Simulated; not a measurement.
# How far is PAW off for CeS?

```
Ce S
1.0
     0.00000    2.84161    2.84161
     2.84161    0.00000    2.84161
     2.84161    2.84161    0.00000
Ce S
1 1
Direct
  0.00000 0.00000 0.00000
  0.50000 0.50000 0.50000
```

Atom numbers follow the list: Ce1, S2.

The cell is the one relaxed in the Materials Project (mp-1096), not relaxed further here; entries there can be hypothetical.

Where the f shell is localised, expect the real compound to differ from this run without U.

No spin–orbit coupling, which matters for the heavy atoms here.

Methods: DFT, PBE, PAW with the program's default frozen-core files, scalar-relativistic; DFT, PBE, all-electron LAPW, scalar-relativistic.

For PAW: a Γ-centred 10×10×10 k mesh, Fermi–Dirac smearing of 0.03 eV, cutoff 420 eV, no spin polarisation. LAPW targets a basis error of 0.25 meV/atom. The runs share mesh, smearing and spin set-up. Plane-wave (PAW) pressures include the program's estimate of the Pulay term.

Stress and pressure are positive in compression.

Levels count from the Fermi level.

PAW results:

```
                      quantity     PAW
                pressure (GPa)    0.18
highest filled level at X (eV)  -1.930
  lowest empty level at X (eV)   0.275
highest filled level at Γ (eV)  -3.281
  lowest empty level at Γ (eV)   0.032
```

Task: What does full-potential LAPW give for the same quantities?

Result: 
```
                      quantity    LAPW
                pressure (GPa)    0.18
highest filled level at X (eV)  -1.929
  lowest empty level at X (eV)   0.275
highest filled level at Γ (eV)  -3.281
  lowest empty level at Γ (eV)   0.031
```

Run times: of two timed runs behind this (inputs of 2 atoms), the shorter needed 12 s of wall time and the longer 22 s, on one thread (processor not recorded). Launch command: `dft run input.yaml --threads 1 --pin off --max-ram 3072MiB --backend cpu --events-out ev --progress --plain --runs-dir out`. The program was a development build.
